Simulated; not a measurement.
# ZnCdGa4S8: gradients and densities at the nuclei, part 2 of 3

Aim: the electric field gradients, contact densities and, where there is spin, contact fields at the nuclei of ZnCdGa4S8, and how far they depend on positions and on the level of theory. The cell is a computed entry of the Materials Project. Planned: a single point, then r2SCAN, then PBE, crystal datasets.

DFT, PBE, plane-wave PAW, default files, scalar-relativistic, as far as a step names no other. The steps go on from the part before.

## (3) Functional r2SCAN

File input.yaml:

```yaml
crystal:
  lattice:
    - [5.510507, 0.0, 0.0]
    - [0.0, 5.510507, 0.0]
    - [0.0, 0.0, 10.4121]
  atoms:
    - { symbol: Zn, position: [0.5, 0.5, 0.5] }
    - { symbol: Cd, position: [0.0, 0.0, 0.0] }
    - { symbol: Ga, position: [0.5, 0.5, 0.0] }
    - { symbol: Ga, position: [0.0, 0.0, 0.5] }
    - { symbol: Ga, position: [0.0, 0.5, 0.253584] }
    - { symbol: Ga, position: [0.5, 0.0, 0.746416] }
    - { symbol: S, position: [0.243735, 0.755095, 0.372549] }
    - { symbol: S, position: [0.732934, 0.268823, 0.862416] }
    - { symbol: S, position: [0.756265, 0.244905, 0.372549] }
    - { symbol: S, position: [0.267066, 0.731177, 0.862416] }
    - { symbol: S, position: [0.731177, 0.732934, 0.137584] }
    - { symbol: S, position: [0.244905, 0.243735, 0.627451] }
    - { symbol: S, position: [0.268823, 0.267066, 0.137584] }
    - { symbol: S, position: [0.755095, 0.756265, 0.627451] }
kpoints:
  mp_grid: { grid: [5, 5, 3] }
scf:
  occupations: { method: fermi_dirac, width: 0.02 }
hamiltonian:
  xc: r2scan
  pseudopotentials: { kind: paw }
output:
  forces: true
  stress: true
  populations: true
  efg:
    quadrupole_moments_barn: { Zn: 0.122, Ga: 0.107, S: -0.0694 }
    contact_densities: true
```

The run is started by

```console
> dft run input.yaml --threads 1 --pin off --max-ram 2560MiB --backend cpu --events-out ev --progress --plain --runs-dir out
```

Standard output:

```text
Warning: RAYON_NUM_THREADS=1 ignored (pool sized by the plan → 1); use --threads N
Cd: output.efg is read without spin–orbit coupling, which moves field gradients at and beside such atoms by some per cent and up to a factor of two; PAW files take it under magnetization.noncollinear and magnetization.spin_orbit
Engine: dft, aarch64-unknown-linux-gnu
Pseudopotentials: kind: paw
Pseudopotential: Zn, paw, valence charge 12, recommended cutoff 500 eV (meta_gga), Zn.paw
Pseudopotential: Cd, paw, valence charge 20, recommended cutoff 500 eV (meta_gga), Cd.paw
Pseudopotential: Ga, paw, valence charge 13, recommended cutoff 500 eV (meta_gga), Ga.paw
Pseudopotential: S, paw, valence charge 6, recommended cutoff 500 eV (meta_gga), S.paw
Functional definition: r2SCAN
  parameter k0 = 0.174
  parameter k1 = 0.065
  parameter a1 = 4.9479
  exchange = r2scan_x(k0 = k0, k1 = k1, a1 = a1)
  correlation = r2scan_c
Crystal: 14 atoms, lattice volume = 316.171 Å³
Basis set: ecut = 500 eV, 8009 PW (Γ), exchange–correlation on 180×180×320 points (64 copies of the dense FFT grid, shifted against one another)
Bands: 80, of which v1, the nominal top of the filled ones, is band 66 counted from 1 (65 counted from 0)
Symmetry: 4 space group operations
Space group: P-4 (ITA 81), of the structure as read, at distance tolerance 6.8e-5 Å
k-points: 14 of 75 (time reversal used)
Non-local potential: Zn, projectors of the file, l = 0: 2, l = 1: 2, l = 2: 3, l = 3: 1
Non-local potential: Cd, projectors of the file, l = 0: 3, l = 1: 2, l = 2: 2, l = 3: 1
Non-local potential: Ga, projectors of the file, l = 0: 2, l = 1: 2, l = 2: 3, l = 3: 1
Non-local potential: S, projectors of the file, l = 0: 2, l = 1: 2, l = 2: 2
PAW form: soft (Blöchl's): semilocal exchange-correlation on the pseudo side does not see the compensation charge
PAW frozen core: Zn, regenerated for the run's functional (the file was generated under x = pbe(κ = 0.804, μ = 0.2195149727645171), c = pbe(β = 0.06672455060314922))
PAW frozen core: Cd, regenerated for the run's functional (the file was generated under x = pbe(κ = 0.804, μ = 0.2195149727645171), c = pbe(β = 0.06672455060314922))
PAW frozen core: Ga, regenerated for the run's functional (the file was generated under x = pbe(κ = 0.804, μ = 0.2195149727645171), c = pbe(β = 0.06672455060314922))
PAW frozen core: S, regenerated for the run's functional (the file was generated under x = pbe(κ = 0.804, μ = 0.2195149727645171), c = pbe(β = 0.06672455060314922))
PAW one-centre angular grid: Zn, 590 points (default); XC on 261 of its mesh's 2673 points in the sphere
PAW one-centre angular grid: Cd, 590 points (default); XC on 160 Gauss nodes
PAW one-centre angular grid: Ga, 590 points (default); XC on 160 Gauss nodes
PAW one-centre angular grid: S, 302 points (default); XC on 160 Gauss nodes
Initial density: superposition of atomic densities (neutral atoms: chi_scale 0, normalization atom), corrected by the library's trained network
Initial wavefunctions: pseudopotential atomic-orbital guess
Functional: x = r2scan, c = r2scan; τ floored in thin density (d = 2e-4 eV/Å³)
SCF iter   1: F=—  HF=-34013.395298 eV  |F-HF|=—  |Δ(HF+E_count)|=         —  Δρ=9.10e-3  dr2=1.19e-1  dr2_τ=7.18e-2  ethr=1.77e-3  ⟨swp⟩=6.4  Hψ=4245  notcnv=0  defer=8
preconditioner: auto → Resta (q_TF=auto, 2.359 Å⁻¹)  ε∞=3.9  [insulator: Δε(μ)=2.591 eV  Ē_g=13.666 eV  σ=0.020 eV  W_gap=1.00  n_scr=58 (ndim 8)  ℏωp=23.3 eV  f_vac=0.036  D(μ)=0.00/eV (n_scr^D=0)  ε∞_Penn≈3.9]
SCF iter   2: F=—  HF=-34013.450085 eV  |F-HF|=—  |Δ(HF+E_count)|=   5.48e-2  Δρ=3.17e-3  dr2=1.95e-2  dr2_τ=1.10e-3  ethr=9.04e-5  ⟨swp⟩=3.0  Hψ=2332  notcnv=0  defer=90
SCF iter   3: F=—  HF=-34013.448127 eV  |F-HF|=—  |Δ(HF+E_count)|=   1.96e-3  Δρ=2.39e-3  dr2=9.54e-3  dr2_τ=1.97e-4  ethr=1.48e-5  ⟨swp⟩=2.0  Hψ=1824  notcnv=0  defer=90
SCF iter   4: F=—  HF=-34013.448565 eV  |F-HF|=—  |Δ(HF+E_count)|=   4.39e-4  Δρ=6.05e-4  dr2=7.83e-4  dr2_τ=2.79e-5  ethr=7.23e-6  ⟨swp⟩=2.0  Hψ=1760  notcnv=0  defer=91
SCF iter   5: F=—  HF=-34013.448116 eV  |F-HF|=—  |Δ(HF+E_count)|=   4.49e-4  Δρ=1.56e-4  dr2=8.07e-5  dr2_τ=2.60e-6  ethr=5.94e-7  ⟨swp⟩=2.0  Hψ=1944  notcnv=0  defer=91
SCF iter   6: F=—  HF=-34013.448005 eV  |F-HF|=—  |Δ(HF+E_count)|=   1.11e-4  Δρ=6.00e-5  dr2=1.95e-5  dr2_τ=6.48e-7  ethr=6.12e-8  ⟨swp⟩=2.2  Hψ=1739  notcnv=0  defer=91
SCF iter   7: F=—  HF=-34013.448010 eV  |F-HF|=—  |Δ(HF+E_count)|=   4.71e-6  Δρ=1.33e-5  dr2=7.86e-7  dr2_τ=1.64e-8  ethr=1.48e-8  ⟨swp⟩=2.0  Hψ=1501  notcnv=0  defer=91
SCF iter   8: F=—  HF=-34013.448010 eV  |F-HF|=—  |Δ(HF+E_count)|=   5.53e-7  Δρ=6.07e-6  dr2=1.15e-7  dr2_τ=3.39e-9  ethr=5.96e-10  ⟨swp⟩=2.0  Hψ=1807  notcnv=0  defer=91
SCF iter   9: F=-34013.448010 eV  HF=-34013.448010 eV  |F-HF|=2.04e-8  |Δ(HF+E_count)|=   1.46e-8  Δρ=2.59e-6  dr2=1.73e-8  dr2_τ=7.05e-10  ethr=7.58e-11  ⟨swp⟩=10.2  Hψ=4980  notcnv=0
SCF 1 converged in 9 iterations: F = -34013.448010 eV  dr2 = 1.73e-8
SCF converged after 9 iterations
Free energy (F): -34013.448010 eV
Harris-Foulkes:  -34013.448010 eV  (|F-HF|=2.04e-8)
Internal energy: -34013.448010 eV  (E = F + TS)
E sigma→0 (E₀):  -34013.448010 eV
Fermi energy:    5.961793 eV
--- Per-component energies (eV) ---
  E_band       = -1004.558698
  E_kinetic    = 1941.010894
  E_local      = -16612.399893  (includes V_loc(G=0)·N_el)
  E_nonlocal   = 2598.986700
  E_hartree    = 7510.385438
  E_xc         = -1268.734625
  E_vxc        = -1283.908302  (∫ρ·V_xc dr)
  E_paw        = -18861.899986  (= ΣΔE_a)
  E_vpaw       = -2736.769165  (= ΣTr[D̂ρ^β])
  E_aug_tail   = -0.000216  (compensation charges beyond the density's cutoff)
  E_vtau       = 67.759397  (kinetic-family band-sum trace: ∫τ·v_τ [+ j·A + Jᵃ·Aᵃ] dr)
  E_ewald      = -9316.558520
  E_core_change = -4.237803  (= ΣΔE_core)
  E_smearing   = -0.000000  (= −TS)
  E_closure    = -0.000000  (closes the sum)
  Σ components = -34013.448010   (vs F -34013.448010, Δ=0.00e0)
--- Forces (eV/Å), atoms counted from 1 ---
  atom   1  Zn    -0.00000000    -0.00000000     0.00000000
  atom   2  Cd    -0.00000000    -0.00000000     0.00000000
  atom   3  Ga     0.00000000    -0.00000000     0.00000000
  atom   4  Ga     0.00000000    -0.00000000     0.00000000
  atom   5  Ga     0.00000000    -0.00000000     0.04438313
  atom   6  Ga    -0.00000000    -0.00000000    -0.04438313
  atom   7  S     -0.16048328    -0.02337901     0.09672543
  atom   8  S     -0.13137365    -0.04138245     0.05327277
  atom   9  S      0.16048328     0.02337901     0.09672543
  atom  10  S      0.13137365     0.04138245     0.05327277
  atom  11  S      0.04138245    -0.13137365    -0.05327277
  atom  12  S      0.02337901    -0.16048328    -0.09672543
  atom  13  S     -0.04138245     0.13137365    -0.05327277
  atom  14  S     -0.02337901     0.16048328    -0.09672543
  max |Σ_I F_I| component: 5.55e-17 eV/Å
--- Stress (GPa, compression-positive) ---
       -2.106157       0.000000       0.000000
       -0.000000      -2.106157      -0.000000
        0.000000      -0.000000      -1.868130
  P = ⅓ Tr σ = -2.0268 GPa (-20.268 kbar)
--- PAW observables at the nuclei: V_zz in 10²¹ V/m², potentials from the cell's mean, atoms counted from 1 ---
  atom   1  Zn V_zz =    +1.937647   η = 0.0000   by run symmetry: allowed   C_q = +5.7160 MHz
            electrostatic potential = -3941.176763 V   contact ρ = 166445.910804 e/Å³
  atom   2  Cd V_zz =    +2.375867   η = 0.0000   by run symmetry: allowed
            electrostatic potential = -7702.376326 V   contact ρ = 1035214.869780 e/Å³
  atom   3  Ga V_zz =    -1.477481   η = 0.0000   by run symmetry: allowed   C_q = -3.8226 MHz
            electrostatic potential = -4128.661716 V   contact ρ = 187236.695568 e/Å³
  atom   4  Ga V_zz =    +1.145849   η = 0.0000   by run symmetry: allowed   C_q = +2.9646 MHz
            electrostatic potential = -4128.640435 V   contact ρ = 187236.889708 e/Å³
  atom   5  Ga V_zz =    -0.869107   η = 0.5905   by run symmetry: allowed   C_q = -2.2486 MHz
            electrostatic potential = -4128.714976 V   contact ρ = 187236.792610 e/Å³
  atom   6  Ga V_zz =    -0.869107   η = 0.5905   by run symmetry: allowed   C_q = -2.2486 MHz
            electrostatic potential = -4128.714976 V   contact ρ = 187236.792610 e/Å³
  atom   7  S  V_zz =   -10.607983   η = 0.3957   by run symmetry: allowed   C_q = +17.8011 MHz
            electrostatic potential = -1631.532987 V   contact ρ = 19738.032832 e/Å³
  atom   8  S  V_zz =    -9.042443   η = 0.7817   by run symmetry: allowed   C_q = +15.1740 MHz
            electrostatic potential = -1631.575546 V   contact ρ = 19738.236896 e/Å³
  atom   9  S  V_zz =   -10.607983   η = 0.3957   by run symmetry: allowed   C_q = +17.8011 MHz
            electrostatic potential = -1631.532987 V   contact ρ = 19738.032832 e/Å³
  atom  10  S  V_zz =    -9.042443   η = 0.7817   by run symmetry: allowed   C_q = +15.1740 MHz
            electrostatic potential = -1631.575546 V   contact ρ = 19738.236896 e/Å³
  atom  11  S  V_zz =    -9.042443   η = 0.7817   by run symmetry: allowed   C_q = +15.1740 MHz
            electrostatic potential = -1631.575546 V   contact ρ = 19738.236896 e/Å³
  atom  12  S  V_zz =   -10.607983   η = 0.3957   by run symmetry: allowed   C_q = +17.8011 MHz
            electrostatic potential = -1631.532987 V   contact ρ = 19738.032832 e/Å³
  atom  13  S  V_zz =    -9.042443   η = 0.7817   by run symmetry: allowed   C_q = +15.1740 MHz
            electrostatic potential = -1631.575546 V   contact ρ = 19738.236896 e/Å³
  atom  14  S  V_zz =   -10.607983   η = 0.3957   by run symmetry: allowed   C_q = +17.8011 MHz
            electrostatic potential = -1631.532987 V   contact ρ = 19738.032832 e/Å³
--- Band table (eV; the first three rows and the last of 14) ---
  k-point 0: bands = ["-99.3146", "-59.4904", "-59.4694", "-59.4694", "-10.0324", "-10.0324", "-10.0241", "-10.0209", "-10.0209", "-9.9584", "-9.9536", "-9.8292", "-9.8037", "-9.8037", "-9.7925", "-9.7925", "-9.7672", "-9.7586", "-9.7524", "-9.7443", "-9.7158", "-9.7133", "-9.6954", "-9.6948", "-8.8772", "-8.0567", "-7.9739", "-7.0539", "-7.0539", "-7.0053", "-7.0053", "-6.9255", "-2.9308", "-2.8507", "-2.7921", "-2.7921", "-2.7716", "-1.8615", "-1.4561", "-1.2709", "-1.2709", "-1.2414", "-1.1978", "-0.9440", "-0.3756", "-0.1049", "1.4076", "1.4076", "1.4084", "1.5519", "1.9935", "2.0070", "2.0070", "2.2299", "2.3464", "2.9550", "2.9550", "3.1132", "3.2531", "3.3647", "3.3647", "3.9842", "3.9842", "4.6102", "4.6102", "4.6365", "7.2682", "8.3668", "8.3686", "8.6129", "8.6129", "8.6265", "8.9257", "9.3724", "9.5747", "10.4472", "10.7694", "10.8309", "10.8309", "11.5107"]
  k-point 1: bands = ["-99.3146", "-59.4904", "-59.4694", "-59.4694", "-10.0321", "-10.0321", "-10.0212", "-10.0212", "-10.0164", "-9.9935", "-9.9064", "-9.8547", "-9.8011", "-9.8011", "-9.7950", "-9.7950", "-9.7675", "-9.7582", "-9.7513", "-9.7441", "-9.7156", "-9.7140", "-9.6965", "-9.6936", "-8.7655", "-8.4550", "-7.5254", "-7.0924", "-7.0493", "-7.0493", "-7.0101", "-7.0101", "-2.9516", "-2.8416", "-2.7923", "-2.7923", "-2.7719", "-1.7511", "-1.5185", "-1.2716", "-1.2716", "-1.1983", "-1.1378", "-0.9656", "-0.5251", "-0.1552", "1.5230", "1.5230", "1.5368", "1.7123", "1.7640", "1.8318", "1.8318", "2.1612", "2.5631", "2.9619", "3.0161", "3.0161", "3.3454", "3.3454", "3.5204", "4.1178", "4.1178", "4.2002", "4.4645", "4.4645", "7.7496", "8.4536", "8.5560", "8.7809", "8.9246", "9.0203", "9.0203", "9.1151", "9.3421", "9.9949", "10.0270", "10.0270", "10.7676", "11.3015"]
  k-point 2: bands = ["-99.3146", "-59.4904", "-59.4694", "-59.4694", "-10.0383", "-10.0326", "-10.0301", "-10.0220", "-10.0132", "-9.9612", "-9.9437", "-9.8324", "-9.8224", "-9.8025", "-9.8003", "-9.7933", "-9.7663", "-9.7572", "-9.7495", "-9.7429", "-9.7155", "-9.7133", "-9.6953", "-9.6946", "-8.7563", "-8.0224", "-7.9083", "-7.1775", "-7.1120", "-7.0774", "-7.0205", "-6.9283", "-2.9258", "-2.8829", "-2.8081", "-2.7980", "-2.7562", "-1.7883", "-1.4337", "-1.3988", "-1.2753", "-1.1869", "-1.1602", "-0.7771", "-0.3009", "-0.1152", "1.0908", "1.1592", "1.5466", "1.7396", "1.8568", "2.0613", "2.1492", "2.2123", "2.3038", "2.6971", "2.9920", "3.1118", "3.2238", "3.2734", "3.6957", "3.8891", "4.0482", "4.1542", "4.4009", "4.5177", "7.9472", "8.4492", "8.7397", "8.8895", "8.9773", "9.1231", "9.2392", "9.6331", "10.0234", "10.1480", "10.6923", "10.9151", "11.0408", "11.4426"]
  k-point 13: bands = ["-99.3146", "-59.4904", "-59.4694", "-59.4694", "-10.0527", "-10.0526", "-10.0274", "-10.0190", "-9.9764", "-9.9702", "-9.9139", "-9.9016", "-9.8290", "-9.8268", "-9.8109", "-9.8055", "-9.7631", "-9.7508", "-9.7431", "-9.7364", "-9.7139", "-9.7137", "-9.6952", "-9.6949", "-8.0642", "-7.9481", "-7.7057", "-7.6021", "-7.2900", "-7.2208", "-7.1259", "-7.0915", "-2.9035", "-2.8610", "-2.8167", "-2.7797", "-2.7365", "-1.5003", "-1.4588", "-1.3693", "-1.2125", "-1.1719", "-1.1362", "-1.0695", "-0.6858", "-0.6243", "0.0806", "0.3660", "1.3752", "1.4112", "2.0940", "2.3096", "2.7241", "2.8038", "2.8973", "3.1172", "3.2014", "3.3403", "3.5672", "3.6550", "3.8575", "3.9177", "4.1498", "4.2257", "4.3190", "4.4076", "8.1674", "8.3883", "8.6033", "8.6939", "9.0923", "9.2670", "10.6464", "10.8281", "10.8696", "11.0179", "11.0725", "11.2751", "11.6675", "11.7610"]
--- Löwdin populations: 14 sites ---
  site symbol       q [e]
     0     Zn     10.6895
     1     Cd     18.6685
     2     Ga     12.6739
     3     Ga     12.6512
     4     Ga     12.6876
     5     Ga     12.6876
     6      S      6.3997
     7      S      6.3917
     8      S      6.3997
     9      S      6.3917
    10      S      6.3917
    11      S      6.3997
    12      S      6.3917
    13      S      6.3997
  spilling = 0.005878 (of n_electrons = 132.000000)
```

Wall time 2.1 min (1 thread of Arm Neoverse V1, shared host); peak memory 1.3 GiB.

At the end: gap on the mesh 2.63 eV, largest force 0.189 eV/Å, pressure -2.0 GPa.

Beside the values of step 2 (V_zz in 10²¹ V/m²):

```csv
site,atoms,"V_zz, PBE","V_zz, r2SCAN","η, PBE","η, r2SCAN"
Zn,1,1.95,1.94,0.00,0.00
Cd,2,2.29,2.38,0.00,0.00
Ga3,3,-1.41,-1.48,0.00,0.00
Ga4,4,1.15,1.15,0.00,0.00
Ga5,"5, 6",-0.84,-0.87,0.59,0.59
S7,"7, 9, 12, …",-10.86,-10.61,0.38,0.40
S8,"8, 10, 11, …",-9.25,-9.04,0.74,0.78
```

The sizes of the gradients above 0.15 moved by 2.3 % in the median, 5 % at the site that moves most (small gradients counted from 0.15; Ga3, -1.41 to -1.48). The cutoff follows the datasets, from 420 to 500 eV.

[end of part 2 of 3]
